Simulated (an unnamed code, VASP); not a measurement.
## Cross-check of Si54C53 (V_C2) between VASP and the unnamed code

Aim: how closely do two programs agree when they are given the same cell, functional and k mesh? The cell is taken from a series of runs on this material, whose earlier steps may have relaxed, scaled, displaced or heated it; both programs get it as it stands.

Program: the unnamed code. Level of theory: plane waves, with VASP 6.6.1 beside it; r2SCAN. Results are calculated unless marked as measured.

## (1) Set-up

The cell holds 107 atoms: 54 Si and 53 C. Its edges and angles: a = 9.236 Å, b = 9.236 Å, c = 15.108 Å, α = 90.0°, β = 90.0°, γ = 120.0°. It derives from SiC (SiC (P6_3mc)). Nearest the centre at fractional (0.667, 0.667, 0.374): Si26 at 1.65 Å, Si32 at 1.71 Å, Si50 at 1.73 Å, Si53 at 1.77 Å, C82 at 3.03 Å, C68 at 3.04 Å, C86 at 3.05 Å, C106 at 3.06 Å.

## (2) VASP: single point, r2SCAN

A single point takes one fixed geometry, so differences don't come from the geometry; what else differs is listed under the comparison.

Lines of VASP's logs that name or quote its potential files are left out.

INCAR

```
SYSTEM = Si54C53
PREC = Accurate
ENCUT = 580
EDIFF = 1E-06
NELM = 120
ISMEAR = -1
SIGMA = 0.01
LREAL = Auto
ALGO = Normal
METAGGA = R2SCAN
LASPH = .TRUE.
NBANDS = 288
LORBIT = 11
LWAVE = .FALSE.
LCHARG = .FALSE.
ISIF = 2
ISYM = 0
GGA_COMPAT = .FALSE.
EFERMI = MIDGAP
LMIXTAU = .TRUE.
KPAR = 4
```

POSCAR

```
Si54C53
1.0
    9.2359949282      0.0000000000      0.0000000000
   -4.6179974641      7.9986062370      0.0000000000
    0.0000000000      0.0000000000     15.1078644027
Si C
54 53
Direct
    0.1118497657      0.2210357318      0.8330203311
    0.2228559065      0.1132624503      0.3343611329
[... 2 atom lines left out ...]
    0.9971580020      0.9964709560      0.4984540210
[... 2 atom lines left out ...]
    0.2261105466      0.4474823660      0.3345689063
[... 5 atom lines left out ...]
    0.2223661547      0.7786744906      0.3338358523
[... 1 atom line left out ...]
    0.1126240622      0.8908822917      0.1674727494
    0.9977626768      0.6662923273      0.4982019529
[... 2 atom lines left out ...]
    0.5561903697      0.1133447283      0.3342993383
[... 1 atom line left out ...]
    0.4471743699      0.2270674476      0.1694131836
[... 3 atom lines left out ...]
    0.5665887525      0.4691923121      0.3421456191
    0.5539506158      0.4407464656      0.6672565716
    0.4473557433      0.5581493810      0.1680784712
    0.3319729795      0.3305034514      0.5000722921
[... 2 atom lines left out ...]
    0.5763813620      0.7752166427      0.3329576077
    0.5553915558      0.7747314228      0.6648725524
    0.4462046980      0.8904729777      0.1677727862
    0.3340458440      0.6661080869      0.4982960347
[... 2 atom lines left out ...]
    0.8897122241      0.1128823078      0.3342283948
[... 2 atom lines left out ...]
    0.6654137559      0.9965455129      0.4988626753
[... 2 atom lines left out ...]
    0.8876732505      0.4476778299      0.3345343808
[... 1 atom line left out ...]
    0.7783498930      0.5584725204      0.1680852354
    0.6644904879      0.3305641170      0.5003716732
[... 2 atom lines left out ...]
    0.8676316563      0.7770136220      0.3319008167
    0.8864746743      0.7748905393      0.6645585971
    0.7790481757      0.8900489905      0.1663146498
    0.6581087261      0.6526139804      0.4914238453
[... 2 atom lines left out ...]
    0.0016503522      0.0036375626      0.3742996131
[... 1 atom line left out ...]
    0.2238420542      0.1133553925      0.2087956312
[... 5 atom lines left out ...]
    0.2238399708      0.4463648287      0.2087033182
    0.2216909488      0.4431893679      0.5421595112
[... 2 atom lines left out ...]
    0.9976590106      0.6702184692      0.3740182207
[... 7 atom lines left out ...]
    0.5564762776      0.1133070543      0.2088299441
[... 3 atom lines left out ...]
    0.3335166001      0.3339816775      0.3759020842
[... 1 atom line left out ...]
    0.5577549736      0.4489713757      0.2103046980
    0.5510533091      0.4361180561      0.5455371889
[... 2 atom lines left out ...]
    0.3379095234      0.6698615405      0.3740662094
[... 1 atom line left out ...]
    0.5570532704      0.7809808464      0.2060019096
    0.5547065787      0.7742080908      0.5410119621
[... 2 atom lines left out ...]
    0.6676306879      0.0029918733      0.3746209880
[... 1 atom line left out ...]
    0.8898896755      0.1129082390      0.2083545619
    0.8881009426      0.1095084153      0.5417923229
[... 2 atom lines left out ...]
    0.6659909712      0.3346960963      0.3760416724
[... 1 atom line left out ...]
    0.8893332748      0.4464383442      0.2087268828
    0.8881285552      0.4432878264      0.5421348277
[... 3 atom lines left out ...]
    0.8922568459      0.7817908550      0.2052574237
    0.8852397604      0.7742262132      0.5404548978
    0.7793310296      0.8901228008      0.0407702681
```

KPOINTS

```
Points of the shifted mesh
8
Reciprocal
 0.2500000000  0.2500000000  0.2500000000 1
 0.2500000000  0.2500000000  0.7500000000 1
 0.2500000000  0.7500000000  0.2500000000 1
 0.2500000000  0.7500000000  0.7500000000 1
 0.7500000000  0.2500000000  0.2500000000 1
 0.7500000000  0.2500000000  0.7500000000 1
 0.7500000000  0.7500000000  0.2500000000 1
 0.7500000000  0.7500000000  0.7500000000 1
```

Potentials, in the order of the species: Si and C (PBE family, release 64).

Run with:

```sh
> mpirun -np 8 vasp_std
```

Numbers of over 12 decimals in the logs are rounded to 6 here.

Log:

```text
[banner, memory and clock lines left out]
running    8 mpi-ranks, on    1 nodes
[...]
|                                                                             |
|           W    W    AA    RRRRR   N    N  II  N    N   GGGG   !!!           |
|           W    W   A  A   R    R  NN   N  II  NN   N  G    G  !!!           |
|           W    W  A    A  R    R  N N  N  II  N N  N  G       !!!           |
|           W WW W  AAAAAA  RRRRR   N  N N  II  N  N N  G  GGG   !            |
|           WW  WW  A    A  R   R   N   NN  II  N   NN  G    G                |
|           W    W  A    A  R    R  N    N  II  N    N   GGGG   !!!           |
|                                                                             |
|     For optimal performance we recommend to set                             |
|       NCORE = 2 up to number-of-cores-per-socket                            |
|     NCORE specifies how many cores store one orbital (NPAR=cpu/NCORE).      |
|     This setting can greatly improve the performance of VASP for DFT.       |
[...]
|               ----> ADVICE to this user running VASP <----                  |
|                                                                             |
|     You enforced a specific xc type in the INCAR file but a different       |
|     [... a line on the potential file left out ...]
|     I HOPE YOU KNOW WHAT YOU ARE DOING!                                     |
|                                                                             |

 LDA part: xc-table for (None), standard interpolation
 POSCAR, INCAR and KPOINTS ok, starting setup
[...]
entering main loop
       N       E                     dE             d eps       ncg     rms          rms(c)
DAV:   1     0.120848830148E+04    0.12085E+04   -0.21544E+05  4608   0.152E+03
DAV:   2    -0.101853005401E+04   -0.22270E+04   -0.20974E+04  5584   0.256E+02
DAV:   3    -0.118377230170E+04   -0.16524E+03   -0.16325E+03  5592   0.642E+01
DAV:   4    -0.118770390541E+04   -0.39316E+01   -0.39139E+01  5592   0.107E+01
[...]
DAV:  26    -0.102770061079E+04   -0.74444E-05   -0.23503E-05  5152   0.907E-03    0.201E-02
DAV:  27    -0.102770060756E+04    0.32283E-05   -0.36733E-06  3656   0.384E-03    0.150E-02
DAV:  28    -0.102770060681E+04    0.75171E-06   -0.39785E-06  3696   0.323E-03
   1 F= -.10277006E+04 E0= -.10277006E+04  d E =-.340068E-08
```

From OUTCAR (step 2):

```text
  FREE ENERGIE OF THE ION-ELECTRON SYSTEM (eV)
  ---------------------------------------------------
  free  energy   TOTEN  =     -1027.7006068070 eV

  energy  without entropy=    -1027.7006068036  energy(sigma->0) =    -1027.70060681
```

The run ends at a pressure of -0.99 GPa, with forces up to 2.6 eV/Å.

## (3) the unnamed code: single point, r2SCAN

The unnamed code runs on its PAW soft_1 files.

The same cell, functional, mesh and smearing now go to the unnamed code.

input.yaml

```yaml
crystal:
  checkpoint: "../qm2_M2.relax.run"
  host: checkpoint
basis:
  ecutwfc: 500
  xc_grid: 2
hamiltonian:
  xc: r2scan
  pseudopotentials: { kind: paw, paw: { folder: soft_1 } }
kpoints:
  mp_grid: { grid: [2, 2, 2], shift: [0.5, 0.5, 0.5] }
scf:
  occupations: { method: fermi_dirac, width: 0.01 }
  max_iter: 80
output:
  forces: true
  eigenvalues: true
  charged_corrections: { defect_position: [0.666667, 0.666667, 0.374367] }
checkpoint:
  read: "../qm2_M2.relax.run"
  write: "../qm2_M2.point_neutral.run"
  compress: false
  write_wavefunctions: false
  write_every: 100000
```

Run with:

```sh
> dft run input.yaml --threads 8 --pin off --max-ram 15073MiB --backend cpu --events-out ev --progress --plain --runs-dir out
```

Log:

```text
Warning: checkpoint.read: spin treatment differs: saved collinear, current unpolarized; the saved charge density seeds this run and the saved magnetisation is not carried: this deck is unpolarised; the saved density holds an absolute magnetisation of 2.2e0 μB; saved orbitals and DFT+U occupations are not carried; the saved kinetic-energy density and PAW projector densities are carried summed over spin
checkpoint.read: the saved state was converged at a total charge of -2 e, and this run's is 0 e: a saved density that it takes is scaled to its electron count
crystal.checkpoint: the structure is that of <dir>, a `relax` run, at its step 8: its result, under r2scan at a charge of -2 e; 107 atoms read, 0 with a starting moment; this deck's charge is 0 e; crystal.structure_sha256 for this input is
Engine: dft, aarch64-unknown-linux-gnu
Pseudopotentials: kind: paw
Pseudopotential: Si, paw, valence charge 4, recommended cutoff 500 eV (meta_gga), soft_1/Si.paw
Pseudopotential: C, paw, valence charge 4, recommended cutoff 500 eV (meta_gga), soft_1/C.paw
Functional definition: r2SCAN
  parameter k0 = 0.174
  parameter k1 = 0.065
  parameter a1 = 4.9479
  exchange = r2scan_x(k0 = k0, k1 = k1, a1 = a1)
  correlation = r2scan_c
Crystal: 107 atoms, lattice volume = 1116.095 Å³
Basis set: ecut = 500 eV, 28399 PW (Γ), exchange–correlation on 144×144×240 points (8 copies of the dense FFT grid, shifted against one another)
Bands: 321, of which v1, the nominal top of the filled ones, is band 214 counted from 1 (213 counted from 0)
Symmetry: 1 space group operations
Space group: P1 (ITA 1), of the structure as read, at distance tolerance 1.0e-4 Å
k-points: 4 of 8 (time reversal used)
Non-local potential: Si, projectors of the file, l = 0: 2, l = 1: 2, l = 2: 1
Non-local potential: C, projectors of the file, l = 0: 2, l = 1: 2, l = 2: 1
PAW form: soft (Blöchl's): semilocal exchange-correlation on the pseudo side does not see the compensation charge
PAW frozen core: Si, regenerated for the run's functional (the file was generated under x = pbe(κ = 0.804, μ = 0.219515), c = pbe(β = 0.066725))
PAW frozen core: C, regenerated for the run's functional (the file was generated under x = pbe(κ = 0.804, μ = 0.219515), c = pbe(β = 0.066725))
PAW one-centre angular grid: Si, 302 points (default); XC on 160 Gauss nodes
PAW one-centre angular grid: C, 302 points (default); XC on 219 of its mesh's 2255 points in the sphere
Initial density: read from a saved state, or passed on in memory by an earlier SCF of this step, an earlier step, the calling program or the single point that the run made first
Initial wavefunctions: pseudopotential atomic-orbital guess
Functional: x = r2scan, c = r2scan; τ floored in thin density (d = 2e-4 eV/Å³)
iter 1 solved again at ethr=1.36e-3 eV; its pass at ethr=3.10e-3 eV (dr2=5.83e0 eV) is discarded
SCF iter   1: F=—  HF=-47875.266447 eV  |F-HF|=—  |Δ(HF+E_count)|=         —  Δρ=8.78e-3  dr2=5.83e0  dr2_τ=2.19e-2  ethr=1.36e-3  ⟨swp⟩=4.2  Hψ=8132  notcnv=0
preconditioner: auto → Resta (q_TF=auto, 2.325 Å⁻¹)  ε∞=4.3  [insulator: Δε(μ)=0.445 eV  Ē_g=12.654 eV  σ=0.010 eV  W_gap=1.00  n_scr=244 (ndim 8)  ℏωp=23.0 eV  f_vac=0.000  D(μ)=0.00/eV (n_scr^D=0)  ε∞_Penn≈4.3]
SCF iter   2: F=—  HF=-47874.194279 eV  |F-HF|=—  |Δ(HF+E_count)|=    1.07e0  Δρ=4.26e-3  dr2=5.35e-1  dr2_τ=1.09e-2  ethr=1.36e-3  ⟨swp⟩=5.2  Hψ=2772  notcnv=0  defer=198
SCF iter   3: F=—  HF=-47874.102729 eV  |F-HF|=—  |Δ(HF+E_count)|=   9.15e-2  Δρ=1.95e-3  dr2=4.56e-2  dr2_τ=9.81e-4  ethr=1.25e-4  ⟨swp⟩=3.0  Hψ=2168  notcnv=0  defer=406
SCF iter   4: F=—  HF=-47874.103040 eV  |F-HF|=—  |Δ(HF+E_count)|=   3.11e-4  Δρ=5.54e-4  dr2=4.71e-3  dr2_τ=4.31e-4  ethr=1.07e-5  ⟨swp⟩=3.0  Hψ=1615  notcnv=0  defer=114
automatic band count: iteration 4 solves 248 bands in place of 321: the levels show a gap, and the empty bands left out lie too high to hold charge; the band table lists the bands solved (type scf.n_extra_bands for more)
SCF iter   5: F=—  HF=-47874.103057 eV  |F-HF|=—  |Δ(HF+E_count)|=   1.73e-5  Δρ=1.44e-4  dr2=2.13e-4  dr2_τ=1.25e-5  ethr=1.10e-6  ⟨swp⟩=2.0  Hψ=1696  notcnv=0  defer=114
SCF iter   6: F=—  HF=-47874.103168 eV  |F-HF|=—  |Δ(HF+E_count)|=   1.10e-4  Δρ=4.80e-5  dr2=3.42e-5  dr2_τ=3.69e-6  ethr=4.97e-8  ⟨swp⟩=2.0  Hψ=1734  notcnv=0  defer=114
SCF iter   7: F=—  HF=-47874.102724 eV  |F-HF|=—  |Δ(HF+E_count)|=   4.44e-4  Δρ=1.20e-5  dr2=1.27e-6  dr2_τ=1.05e-7  ethr=8.00e-9  ⟨swp⟩=2.0  Hψ=1609  notcnv=0  defer=114
SCF iter   8: F=—  HF=-47874.102725 eV  |F-HF|=—  |Δ(HF+E_count)|=   7.15e-7  Δρ=3.15e-6  dr2=1.29e-7  dr2_τ=9.62e-9  ethr=2.34e-11  ⟨swp⟩=14.0  Hψ=5377  notcnv=0
SCF iter   9: F=-47874.102725 eV  HF=-47874.102725 eV  |F-HF|=9.71e-9  |Δ(HF+E_count)|=   2.63e-8  Δρ=1.00e-6  dr2=1.69e-8  dr2_τ=1.77e-9  ethr=2.34e-11  ⟨swp⟩=5.0  Hψ=3368  notcnv=0
[...]
k-point 1: bands = [... 210 lower, 8.8777, 8.9683, 9.0699, 10.0230, 10.6916, 10.8500, 12.1326, 12.3031, ... 30 higher]
  k-point 2: bands = [... 210 lower, 9.0113, 9.0549, 9.3245, 10.2812, 10.8218, 11.0562, 12.0346, 12.1608, ... 30 higher]
  k-point 3: bands = [... 210 lower, 8.9982, 9.0839, 9.3274, 10.3149, 10.7828, 11.0641, 12.0136, 12.1897, ... 30 higher]
```

Run time: 2.6 min. Hardware: 8 threads of Arm Neoverse N1, shared host; peak memory 8 GiB.

In the SCF lines HF is the Harris–Foulkes energy and dr2 the Hartree energy of the density residual, in eV; the loop may stop once dr2 is under the threshold and the program's other checks hold. Hψ counts applications of the Hamiltonian.

## (4) Comparison

Known differences besides the potentials themselves: VASP keeps PBE cores, the unnamed code makes them for the functional; the cutoff is 500 eV in the unnamed code and 580 eV in VASP (PREC = Accurate, projectors in real space). Total energies have different zeros and are not compared.

Compared:

```
              quantity  unnamed  VASP  difference
gap on the k mesh (eV)   0.361  0.359      +0.002
```

Forces on 10 of the 107 atoms, those with the largest forces and the largest differences (eV/Å; atoms numbered as in POSCAR):

```
atom         unnamed x, y, z            VASP x, y, z
Si26   -0.115, -2.433, 0.349   -0.117, -2.439, 0.354
Si32   -1.179, 1.724, -1.419   -1.179, 1.728, -1.426
Si50    1.161, 1.862, -1.318    1.164, 1.868, -1.328
Si53    0.137, -1.198, 2.100    0.140, -1.204, 2.108
 C80     0.091, 0.665, 0.013     0.076, 0.660, 0.020
 C82     0.089, 1.013, 0.925     0.090, 1.018, 0.911
 C88    0.474, -0.397, 0.715    0.475, -0.399, 0.699
 C89   0.113, -0.024, -1.221   0.104, -0.017, -1.219
 C98   -0.038, 0.741, -0.001    -0.024, 0.737, 0.007
C106  -0.178, -0.066, -1.134  -0.169, -0.060, -1.132
```

The forces differ by 3.8 meV/Å r.m.s., which is 0.9 % of the r.m.s. force of 0.412 eV/Å (both taken over all components). A gap on the mesh is an upper bound, since the band edges may lie between its points.

## (5) What came out

- r.m.s. force difference (single point, r2SCAN): 0.92 % of the r.m.s. force

What this shows: The r.m.s. force difference is 0.92 % of the r.m.s. force (single point, r2SCAN), within the 3 % picked in this series as the mark of a large difference. How closely two codes agree says nothing of how well the functional describes the real material.

[Lines on the potential files, build, host, timing and source positions are cut from VASP's logs without a mark.]

[Logs are printed without paths, hosts, clocks, repeated set-up lines and the standing remarks that a program may print on its own settings, such as how far it seeks lower states.]

[Hosts, paths, dates, database ids (printed as entryN), source tags and the programs' standing remarks are cut or masked in the printed files.]

[VASP runs that did not converge can be left out without a line of their own.]
